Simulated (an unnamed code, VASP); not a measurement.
## SiRu in VASP and in the unnamed code

The input INCAR:

```
SYSTEM = SiRu
PREC = Accurate ; ENCUT = 600
EDIFF = 1E-7 ; ISMEAR = 0
SIGMA = 0.1 ; LREAL = .False.
LASPH = .True. ; NELM = 100
ALGO = Normal ; ISIF = 3
LWAVE = .False. ; LCHARG = .False.
GGA = PS ; IBRION = 2
NSW = 100 ; EDIFFG = -0.005
```

Contents of KPOINTS:

```
Automatic mesh
0
Gamma
  14 14 14
  0 0 0
```

File POSCAR:

```
SiRu
1.0
    2.9161240700      0.0000000000      0.0000000000
    0.0000000000      2.9161240700      0.0000000000
    0.0000000000      0.0000000000      2.9161240700
Si Ru
1 1
Direct
    0.5000000000      0.5000000000      0.5000000000
    0.0000000000      0.0000000000      0.0000000000
```

Input for the unnamed code:

```yaml
crystal:
  lattice:
    - [2.91612407, 0.0, 0.0]
    - [0.0, 2.91612407, 0.0]
    - [0.0, 0.0, 2.91612407]
  atoms:
    - { symbol: Si, position: [0.5, 0.5, 0.5] }
    - { symbol: Ru, position: [0.0, 0.0, 0.0] }
basis:
  ecutwfc: 420
kpoints:
  mp_grid: { grid: [14, 14, 14] }
hamiltonian:
  xc: pbesol
scf:
  occupations: { method: gaussian, width: 0.1 }
output:
  forces: true
  stress: true
  eigenvalues: true
relax:
  adjacent_minimum: "off"
  f_tol: 0.005
  max_steps: 80
  cell: { stress_tol: 0.05 }
```

The cell comes from a database or a generator and needn't be the stable form of this composition.

Alike in both runs: task relaxation of cell and atoms; functional PBEsol; k mesh 14 × 14 × 14; occupations gaussian, width 0.1 eV; no spin polarisation.

```csv
,VASP,unnamed code
version,VASP 6.6.1,unnamed code
potentials or method,"VASP PAW PBE potentials, release 64 (Si, Ru_pv)","scalar-relativistic, plane waves, PAW"
plane-wave cutoff (eV),600,420
valence electrons in the cell,18,20
```

|  | VASP | unnamed code | unnamed code less VASP |
| --- | --- | --- | --- |
| gap on the k mesh at the Fermi level, each at its own relaxed structure (eV) | none | none | - |
| relaxed volume (Å³/atom) | 12.32 | 12.31 | -0.009 |
| relaxed cell length with the largest relative difference (Å) | 2.910 | 2.910 | -0.0007 |

A gap of «none» marks a metal or a gap that the smearing closes. The two sets of potentials don't hold the same shells in valence.

Caveats: the PAW data sets were made with another functional, which shifts forces and pressure a little (VASP).

Run times:

- unnamed code: 12 s of wall time on 1 thread of an Intel Xeon Platinum 8375C (Ice Lake), started by `dft run input.yaml --threads 1 --pin off --max-ram 2560MiB --backend cpu --events-out ev --progress --plain --runs-dir out`.

Each time is that of a single run on a shared host, so it is rough. The unnamed code's time covers its whole relaxation, of 4 steps. The unnamed code was a development build. These times show the scale of the cost.
